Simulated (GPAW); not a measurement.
## Ag: relaxation of cell and atoms with PBEsol+D3

The system is Ag.

```
Ag
1.0
    -1.65565    1.65565    1.65565
     1.65565   -1.65565    1.65565
     1.65565    1.65565   -1.65565
Ag
1
Direct
  0.00000 0.00000 0.00000
```

This isn't the form of Ag at room conditions, which is fcc.

* Program: GPAW 26.7.0
* Task: relaxation of cell and atoms
* Functional: PBEsol
* Dispersion: D3
* Potentials or basis: PAW data sets generated in the run's folder for this functional
* Cutoff: 600 eV
* Basis: pw
* k mesh: 11 × 11 × 11
* Occupations: fermi-dirac, width 0.05 eV
* Spin: no spin polarisation
* Maxiter: 150
* Optimizer: BFGS
* Fmax: 0.02 eV/Å
* Max steps: 60
* Convergence: density=1e-05 forces=0.0001

The relaxed volume is 16.32 Å³/atom. The relaxed cell is a = 2.768 Å, b = 2.768 Å, c = 2.768 Å, α = 109.47°, β = 109.47°, γ = 109.47°, the space group after relaxing (to 0.05 Å) is Im-3m (No. 229) and the energy gained by relaxing is 61.8 meV/atom. The ionic steps are 4 and the pressure after relaxing is -0.2 GPa. The band gap on the k mesh is none (metal or under the smearing width) and the dispersion energy per atom is -0.411 eV.

The path:
```csv
step,energy change (eV),largest force (eV/Å),pressure (GPa),volume (Å³)
1,0.0000,0.0000,-9.52,18.15
2,-0.0407,0.0000,-6.20,17.33
3,-0.0605,0.0000,1.76,16.07
4,-0.0618,0.0000,-0.20,16.32
```

Final structure:
```
Ag
1.0
    -1.59800    1.59800    1.59800
     1.59800   -1.59800    1.59800
     1.59800    1.59800   -1.59800
Ag
1
Direct
  0.00000 0.00000 0.00000
```

Levels at points of the mesh, in eV from the Fermi level:
| k point | band 5 | band 6 | band 7 | band 8 | band 9 | band 10 | band 11 | band 12 | band 13 | band 14 |
| --- | --- | --- | --- | --- | --- | --- | --- | --- | --- | --- |
| (0.00, 0.00, 0.00) | -5.01 | -5.01 | -5.01 | -3.56 | -3.56 | 18.38 | 18.38 | 18.38 | 24.70 | 24.70 |

It took 34 s on 1 thread of Arm Neoverse V2, on a shared host, peak memory 0.17 GiB.

Caveat: the real-space grid changes only in steps as the cell moves; pairwise dispersion overbinds metals, which lowers pressure and volume.
